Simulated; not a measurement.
Computed with DFT PBE, scalar-relativistic, plane waves, PAW. Settings: cutoff 420 eV, Γ-centred meshes spaced at most about 0.3 Å⁻¹, and about 0.25 Å⁻¹ or finer for metals (2π included), Gaussian smearing. No spin polarisation in the final relaxations.

Temperature and zero-point effects are left out.

Two forms of SnSeS were relaxed alike.

A.

```
CELL_PARAMETERS angstrom
4.16296 0.00000 0.00000
0.00000 4.16296 0.00000
0.00000 0.00000 4.95322
ATOMIC_POSITIONS crystal
Sn 0.50000 0.50000 0.00000
Se 0.00000 0.00000 0.00000
S 0.00000 0.00000 0.50000
```

B.

```
CELL_PARAMETERS angstrom
3.94231 0.00000 0.00000
0.00000 1.91047 6.72495
0.00000 -1.91047 6.72495
ATOMIC_POSITIONS crystal
Sn 0.50000 0.94167 0.94167
Se 0.00000 0.06441 0.06441
S 0.50000 0.32735 0.32735
```

Problem. Which is lower in energy, and by how much?

Solution. B is lower, by 0.50 eV/atom. A has space group P4/mmm (No. 123), 28.6 Å³/atom and no gap on its mesh; B has space group Amm2 (No. 38), 33.8 Å³/atom and a gap of 0.32 eV. In A, around Sn lie 4 Se at 2.94 Å; Se has 2 S at 2.48 Å and 4 Sn at 2.94 Å; around S lie 2 Se at 2.48 Å. In B, around Sn lie 2 S at 2.45 Å and 2 Se at 2.57 Å; Se is surrounded by 2 Sn at 2.57 Å; around S lie 2 Sn at 2.45 Å. Both come from invented guesses. A third cell relaxed alike, in P3m1 (a Materials Project cell), lies 59 meV/atom below the lower of the two.

No dispersion correction is applied, so the spacing and binding between layers, chains or molecules are poorly described (Amm2), and this can change margins and order among such cells. Kohn–Sham gaps at this level usually fall short of measured ones. Cells relaxed within their symmetry can be saddle points.

Time and hardware: 3 of the runs behind this (PBE cell relaxation; inputs of 3 atoms) needed 13 s to 2.7 min of wall time each, on one thread of Intel Xeon 6975P-C (Granite Rapids). Launch command: `dft run input.yaml --threads 1 --pin off --max-ram 2560MiB --backend cpu --events-out ev --progress --plain --runs-dir out`. The hosts were shared with other jobs. The program was a development build.
